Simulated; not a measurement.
**La₂TeO₂, relaxation**

The input file (plane waves):

```yaml
crystal:
  lattice:
    - [0.0, 4.072928, 0.0]
    - [4.072928, 0.0, 0.0]
    - [2.036464, 2.036464, -6.476283]
  atoms:
    - { symbol: La, position: [0.346, 0.346, 0.308] }
    - { symbol: La, position: [0.654, 0.654, 0.692] }
    - { symbol: O, position: [0.75, 0.25, 0.5] }
    - { symbol: O, position: [0.25, 0.75, 0.5] }
    - { symbol: Te, position: [0.0, 0.0, 0.0] }
  symmetry: { tolerance: 0.0003 }
kpoints:
  mp_grid: { grid: [5, 5, 5], shift: [0, 0, 0] }
magnetization:
  spin_polarized: false
scf:
  occupations: { method: fermi_dirac }
  mixing: { preconditioner: resta }
hamiltonian:
  pseudopotentials: { kind: paw }
  xc: r2scan
basis:
  ecutwfc: 500
output:
  forces: true
  stress: true
  eigenvalues: true
relax:
  max_steps: 40
  cell: {}
```

The command:

```bash
dft run input.yaml --threads 1 --pin off --max-ram 2560MiB --backend cpu --events-out ev --progress --plain --runs-dir out
```

Origin of the cell: a database entry, scaled a little.

The smearing width isn't typed, so it takes its default of 0.1 eV.

Output (shortened):

```
SCF iter   1: F=—  HF=-20672.450897 eV  Δρ=1.13e-2  dr2=1.94e-1  dr2_τ=1.51e-1
SCF iter   2: F=—  HF=-20672.566825 eV  Δρ=5.28e-3  dr2=1.69e-2  dr2_τ=6.03e-3
SCF iter   3: F=—  HF=-20672.564476 eV  Δρ=1.97e-3  dr2=3.81e-3  dr2_τ=3.08e-4
SCF iter   4: F=—  HF=-20672.564458 eV  Δρ=6.03e-4  dr2=2.24e-4  dr2_τ=2.87e-5
SCF iter   5: F=—  HF=-20672.564545 eV  Δρ=1.82e-4  dr2=4.18e-5  dr2_τ=2.20e-6
SCF iter   6: F=—  HF=-20672.564543 eV  Δρ=4.19e-5  dr2=2.11e-6  dr2_τ=5.79e-8
SCF iter   7: F=—  HF=-20672.564544 eV  Δρ=1.61e-5  dr2=3.64e-7  dr2_τ=1.81e-8
SCF iter   8: F=-20672.564544 eV  HF=-20672.564544 eV  Δρ=5.72e-6  dr2=4.32e-8  dr2_τ=7.67e-10
relax step   1: F+E_penalty+E_count = -20672.564544 eV  Δ(F+E_penalty+E_count) = +0.000e0 eV  max|allowed force component| = 8.176e-1 eV/Å  Δτ_max = 0.0000 Å  P = +2.073 GPa  Ω = 107.433 Å³ […]
relax step   2: F+E_penalty+E_count = -20672.420415 eV  Δ(F+E_penalty+E_count) = +1.441e-1 eV  max|allowed force component| = 1.817e0 eV/Å  Δτ_max = 0.1909 Å  P = +1.015 GPa  Ω = 116.953 Å³ […]
relax step   3: F+E_penalty+E_count = -20672.643244 eV  Δ(F+E_penalty+E_count) = -7.870e-2 eV  max|allowed force component| = 1.713e-1 eV/Å  Δτ_max = 0.0759 Å  P = +0.321 GPa  Ω = 112.135 Å³ […]
relax step   4: F+E_penalty+E_count = -20672.646308 eV  Δ(F+E_penalty+E_count) = -3.064e-3 eV  max|allowed force component| = 4.771e-2 eV/Å  Δτ_max = 0.0077 Å  P = +0.179 GPa  Ω = 112.123 Å³ […]
relax step   5: F+E_penalty+E_count = -20672.646411 eV  Δ(F+E_penalty+E_count) = -1.027e-4 eV  max|allowed force component| = 2.506e-2 eV/Å  Δτ_max = 0.0023 Å  P = -0.116 GPa  Ω = 112.395 Å³ […]
relax step   6: F+E_penalty+E_count = -20672.646505 eV  Δ(F+E_penalty+E_count) = -9.373e-5 eV  max|allowed force component| = 9.301e-4 eV/Å  Δτ_max = 0.0005 Å  P = -0.000 GPa  Ω = 112.297 Å³ […]
relax step   7: F+E_penalty+E_count = -20672.647762 eV  Δ(F+E_penalty+E_count) = -1.257e-3 eV  max|allowed force component| = 1.247e-3 eV/Å  Δτ_max = 0.0000 Å  P = -0.007 GPa  Ω = 112.297 Å³  stress off target by 8.93e-3 GPa […]
SCF 7 converged in 7 iterations: F = -20672.647762 eV  dr2 = 1.31e-11
basis re-selected at this cell: Δ(F+E_penalty+E_count) = -1.257e-3 eV, ΔP = -0.006 GPa vs the last step (what re-selecting the basis moved, of the pressure what is left beyond the Pulay corre […]
SCF converged after 7 iterations
Free energy (F): -20672.647762 eV
Harris-Foulkes:  -20672.647762 eV  (|F-HF|=1.09e-11)
Internal energy: -20672.647758 eV  (E = F + TS)
E sigma→0 (E₀):  -20672.647760 eV
Entropy (-TS):   -0.000004 eV (-0.001 meV/atom)
Fermi energy:    11.251006 eV
--- Per-component energies (eV) ---
  E_band       = -322.183092
  E_kinetic    = 918.925134
  E_local      = -2615.869181  (includes V_loc(G=0)·N_el)
  E_nonlocal   = -25.639468
  E_hartree    = 1302.656544
  E_xc         = -529.517120
  E_vxc        = -647.854648  (∫ρ·V_xc dr)
  E_paw        = -15883.448273  (= ΣΔE_a)
  E_vpaw       = -593.721378  (= ΣTr[D̂ρ^β])
  E_aug_tail   = 0.001963  (compensation charges beyond the density's cutoff)
  E_vtau       = 36.661422  (kinetic-family band-sum trace: ∫τ·v_τ [+ j·A + Jᵃ·Aᵃ] dr)
  E_ewald      = -3840.115356
  E_core_change = 0.357998  (= ΣΔE_core)
  E_smearing   = -0.000004  (= −TS)
  Σ components = -20672.647762   (vs F -20672.647762, Δ=0.00e0)
--- Forces (eV/Å), atoms counted from 1 ---
  atom   1  La     0.000000    -0.000000    -0.001247
  atom   2  La    -0.000000     0.000000     0.001247
  atom   3  O     -0.000000     0.000000    -0.000000
  atom   4  O      0.000000    -0.000000     0.000000
  atom   5  Te    -0.000000     0.000000     0.000000
  max |Σ_I F_I| component: 2.78e-17 eV/Å
--- Stress (GPa, compression-positive) ---
       -0.008932      -0.000000      -0.000000
       -0.000000      -0.008932      -0.000000
       -0.000000      -0.000000      -0.001695
  P = ⅓ Tr σ = -0.0065 GPa (-0.065 kbar)
--- Relaxed structure (6 steps of the walk, 5 accepted, 1 SCFs on fresh bases) ---
  F+E_penalty+E_count = -20672.647762 eV   max|allowed force component| = 1.247e-3 eV/Å   (the final SCF, on the basis selected at the relaxed cell)
  cell:  # Å, volume = 112.2971 Å³
    - [0.0, 4.132494, 0.0]
    - [4.132494, 0.0, 0.0]
    - [2.066247, 2.066247, -6.575731]
  atoms:
    - { symbol: La, position: [0.340865, 0.340865, 0.318270] }
    - { symbol: La, position: [0.659135, 0.659135, 0.681730] }
    - { symbol: O, position: [0.75, 0.25, 0.5] }
    - { symbol: O, position: [0.25, 0.75, 0.5] }
    - { symbol: Te, position: [0.0, 0.0, 0.0] }
```

Caveats: no spin-orbit coupling, though heavy elements are present; the relaxation held the start's symmetry, so the end may be a saddle point.

The run took 77 s on 1 thread of Arm Neoverse V2, on a shared host, peak memory 0.66 GiB, from the program's own first density.
